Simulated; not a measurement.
GeP (I4mm)

Method: DFT PBE, scalar-relativistic, plane waves, PAW.

Plane waves to 420 eV, a k mesh through Γ of 16×16×16 on the computed 2-atom cell and Gaussian smearing (0.10 eV); no spin polarisation.

The structure is relaxed at this level of theory with its symmetry kept. Whether it is the stable form of this composition wasn't checked.

```cif
data_structure
_symmetry_space_group_name_H-M 'P 1'
_symmetry_Int_Tables_number 1
_cell_length_a 3.8214
_cell_length_b 3.8214
_cell_length_c 3.8214
_cell_angle_alpha 124.365
_cell_angle_beta 124.365
_cell_angle_gamma 82.593
_cell_volume 36.52
loop_
_atom_site_label
_atom_site_type_symbol
_atom_site_fract_x
_atom_site_fract_y
_atom_site_fract_z
_atom_site_occupancy
Ge1 Ge 0.00360 0.00360 0.00000 1
P1 P 0.42340 0.42340 0.00000 1
```

| Quantity | Value |
| --- | --- |
| Space group | I4mm (No. 107) |
| Volume per atom | 18.26 Å³ |
| Formation energy from the elements' standard states (uncorrected) | +0.032 eV/atom |
| Kohn–Sham band gap | none (metal) |
| Density of states at the Fermi level | 0.44 states/eV per cell |
| Löwdin character within 0.5 eV of the Fermi level | P 3p 37 %, Ge 4p 33 %, Ge 4s 19 %, P 3s 7 % |
| Bulk modulus | 73 GPa |
| Its pressure derivative | 4.8 |
| Bader charges (e) | Ge (1 in the cell) 0.59, P (1 in the cell) -0.59 |

Cost: 11 of the runs behind this (inputs of 2 to 4 atoms) needed 1.4 s to 2.5 min of wall time each (median 1.9 min), on 1 to 4 threads of Intel Xeon at 2.3 GHz (where recorded). Of these: PBE cell relaxation, 27 s on 4 threads; PBE fixed-volume relaxation (7 runs), 1.8 to 2.5 min each on one thread. This isn't a like-for-like benchmark. Some hosts were shared, so the times are rough. The program was a development build.
